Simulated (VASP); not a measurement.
# GaP (R3m) in VASP: a series of runs, part 2 of 2

VASP 6.6.1. The steps go on from the part before.

**3. Single point, PBEsol**

This run uses another cell than the first one, of 20.80 Å³/atom, 0.968 times its volume.

INCAR

```
ALGO = Normal
EDIFF = 1E-7
ENCUT = 520
GGA = PS
ISIF = 2
ISMEAR = 0
LASPH = T
LCHARG = T
LELF = T
LREAL = F
LVHAR = T
LWAVE = F
NBANDS = 16
NELM = 100
PREC = Accurate
SIGMA = 0.02
```

KPOINTS

```
k-points
0
Gamma
  9 9 9
```

POSCAR

```
GaP
1.0
    4.0125456559      0.0000000000      0.0000000000
   -2.0062728280      3.4749664719      0.0000000000
    2.0062728280     -1.1583221573      2.9837520754
Ga P
1 1
Direct
    0.0000000000      0.0000000000      0.0000000000
    0.7500000000      0.2500000000      0.7500000000
```

Potentials or basis: VASP PAW PBE potentials, release 64 (Ga_d, P).

On the command line:

```
> cat potpaw_PBE.64/Ga_d/POTCAR potpaw_PBE.64/P/POTCAR > POTCAR
> mpirun -np 1 vasp_std > vasp.out
```

OUTCAR:

```text
EDIFF = 1E-7
   ENCUT = 520
   GGA = PS
   ISIF = 2
   ISMEAR = 0
   LASPH = T
   LREAL = F
   NELM = 100
   PREC = Accurate

 ion  position               nearest neighbor table
   1  0.000  0.000  0.000-   2 2.24   2 2.43   2 2.43   2 2.43
   2  0.750  0.250  0.750-   1 2.24   1 2.43   1 2.43   1 2.43

  LATTYP: Found a trigonal (rhomboedric) cell.
 ALAT       =     3.7775147025
 COS(alpha) =     0.4358460262

  Lattice vectors:

 A1 = (   0.0000000000,   2.3166443146,   2.9837520754)
 A2 = (  -2.0062728279,  -1.1583221573,   2.9837520754)
 A3 = (   2.0062728280,  -1.1583221573,   2.9837520754)

Analysis of symmetry for initial positions (statically):
=====================================================================
 Subroutine PRICEL returns:
 Original cell was already a primitive cell.

 Routine SETGRP: Setting up the symmetry group for a
 trigonal (rhombohedral) supercell.

 Subroutine GETGRP returns: Found  6 space group operations
 (whereof  6 operations were pure point group operations)
 out of a pool of 12 trial point group operations.

The static configuration has the point symmetry C_3v.

Analysis of symmetry for dynamics (positions and initial velocities):
[... 160 lines left out ...]

 E-fermi :   4.4280     XC(G=0):  -9.8962

 val. band max:        4.3501093500   @ k =   0.0000   0.0000   0.0000
 cond. band min:       5.1217599558   @ k =   0.0000   0.0000   0.4444
 fundamental gap:      0.7716506058
 Fermi energy:         4.4280487110

 k-point     1 :       0.0000    0.0000    0.0000
  band No.  band energies     occupation
      1     -10.2589      2.00000
      2     -10.2169      2.00000
      3     -10.2169      2.00000
      4     -10.1310      2.00000
      5     -10.1310      2.00000
      6      -8.0459      2.00000
[... 433 lines left out ...]
      3     -10.1649      2.00000
      4     -10.1519      2.00000
      5     -10.1123      2.00000
      6      -5.1912      2.00000
[... 8 lines left out ...]
     15      15.8848      0.00000
     16      17.2682      0.00000

 [... further k-points ...]

------------------------ aborting loop because EDIFF is reached ----------------------------------------

  FORCE on cell =-STRESS in cart. coord.  units (eV):
  Direction    XX          YY          ZZ          XY          YZ          ZX
  --------------------------------------------------------------------------------------
  -------------------------------------------------------------------------------------
  Total       -1.8861329     -1.8861329      2.5693032      0.0000000      0.0000000      0.0000000
  in kB      -72.6355990    -72.6355990     98.9447131      0.0000000      0.0000000      0.0000000
  external PRESSURE =     -15.4421616 kB  Pullay stress =       0.0000000 kB

 VOLUME and BASIS-vectors are now :
 -----------------------------------------------------------------------------
  energy-cutoff  :      520.00
  volume of cell :       41.60
      direct lattice vectors                 reciprocal lattice vectors
     4.012545656  0.000000000  0.000000000     0.249218348  0.143886280 -0.111716163
    -2.006272828  3.474966472  0.000000000     0.000000000  0.287772561  0.111716163
     2.006272828 -1.158322157  2.983752075     0.000000000  0.000000000  0.335148489

 POSITION                                       TOTAL-FORCE (eV/Angst)
 -----------------------------------------------------------------------------------
      0.00000      0.00000      0.00000        -0.000000     -0.000000     -1.004069
      4.01255      0.00000      2.23781         0.000000      0.000000      1.004069
 -----------------------------------------------------------------------------------
    total drift:                               -0.000004      0.000003     -0.000057

  FREE ENERGIE OF THE ION-ELECTRON SYSTEM (eV)
  ---------------------------------------------------
  free  energy   TOTEN  =        -9.7770574149 eV

  energy  without entropy=       -9.7770574149  energy(sigma->0) =       -9.77705741
```

stdout:

```text
POSCAR found type information on POSCAR GaP
 POSCAR found :  2 types and       2 ions
 scaLAPACK will be used
 -----------------------------------------------------------------------------
|                                                                             |
|                                                                             |
|     You enforced a specific xc type in the INCAR file but a different       |
|     I HOPE YOU KNOW WHAT YOU ARE DOING!                                     |
|                                                                             |
 -----------------------------------------------------------------------------

 LDA part: xc-table for (Slater+PW92), standard interpolation
 POSCAR, INCAR and KPOINTS ok, starting setup
 FFT: planning ... GRIDC
 FFT: planning ... GRID_SOFT
 FFT: planning ... GRID
 WAVECAR not read
 entering main loop
```

Run time: 58 s. Hardware: 1 thread of AMD EPYC 7R13 (Zen 3), shared host; peak memory 0.16 GiB.

What came out:

* Free energy: -9.7771 eV
* Pressure: -1.5 GPa
* Largest force: 1.004 eV/Å
* Band gap on the k mesh: 0.77 eV, indirect (least direct gap 1.25 eV)

Forces on the atoms (eV/Å):
```
Ga   0.000  0.000 -1.004
P    0.000  0.000  1.004
```

Stress tensor (GPa, compression positive):
```
-7.26  0.00  0.00
 0.00 -7.26  0.00
 0.00  0.00  9.89
```

Levels at points of the mesh, in eV from the valence-band top:
```
           k point  band 7  band 8  band 9  band 10  band 11  band 12
(0.00, 0.00, 0.00)   -0.12   -0.12    0.00     1.25     3.35     3.35
```

Caveat: the PAW data sets were made with another functional, which shifts forces and pressure a little; an odd mesh through Γ misses points on the zone boundary, where band edges often lie.

**4. Single point, PBEsol (band edges of the strained film's bulk)**

INCAR

```
PREC = Accurate
ENCUT = 520
EDIFF = 1E-7
ISMEAR = 0
SIGMA = 0.02
LREAL = False
LASPH = True
NELM = 100
ALGO = Normal
ISIF = 2
LWAVE = False
LCHARG = False
GGA = PS
NBANDS = 16
```

KPOINTS

```
Automatic mesh
0
Gamma
  9 9 9
```

POSCAR

```
GaP
1.0
    4.0125456559      0.0000000000      0.0000000000
   -2.0062728280      3.4749664719      0.0000000000
    2.0062728280     -1.1583221573      3.0822823038
Ga P
1 1
Direct
    0.0025518761     -0.0025518761     -0.0076556282
    0.7474481239      0.2525518761      0.7576556282
```

On the command line:

```
> cat potpaw_PBE.64/Ga_d/POTCAR potpaw_PBE.64/P/POTCAR > POTCAR
> mpirun -np 1 vasp_std > vasp.out
```

It took 54 s on 1 thread of AMD EPYC 7R13 (Zen 3), shared host; peak memory 0.17 GiB.

Results (log left out):

| Property | Result |
| --- | --- |
| Free energy | -9.8377 eV |
| Pressure | -4.8 GPa |
| Largest force | 0.003 eV/Å |
| Band gap on the k mesh | 0.67 eV, indirect (least direct gap 0.96 eV) |

Forces in eV/Å, atoms in the order of the input:
```
Ga   0.000  0.000 -0.003
P    0.000  0.000  0.003
```

Stress tensor (GPa, compression positive):
```
-7.19  0.00  0.00
 0.00 -7.19  0.00
 0.00  0.00  0.04
```

Levels at points of the mesh, in eV from the valence-band top:
```tsv
k point	band 6	band 7	band 8	band 9	band 10	band 11	band 12	band 13
(0.00, 0.00, 0.00)	-12.30	-0.32	-0.32	0.00	0.96	3.41	3.41	4.24
```

Caveat: the PAW data sets were made with another functional, which shifts forces and pressure a little; an odd mesh through Γ misses points on the zone boundary, where band edges often lie.

**5. Overview**

```tsv
cell	gap on the mesh (eV)	pressure (GPa)
R3m, 21.49 Å³/atom	0.67	-4.8
R3m, 20.8 Å³/atom	0.77	-1.5
band edges of the strained film's bulk	0.67	-4.8
```

Alike in all rows: task single point; level PBEsol; potentials or basis VASP PAW PBE potentials, release 64 (Ga_d, P); no spin polarisation; k mesh 9 × 9 × 9; cutoff (eV) 520; smearing gaussian 0.02 eV.

Caveats: the PAW data sets were made with another functional, which shifts forces and pressure a little; an odd mesh through Γ misses points on the zone boundary, where band edges often lie.

Total energies depend on the potentials used, so only differences within one code and one set of settings carry meaning.
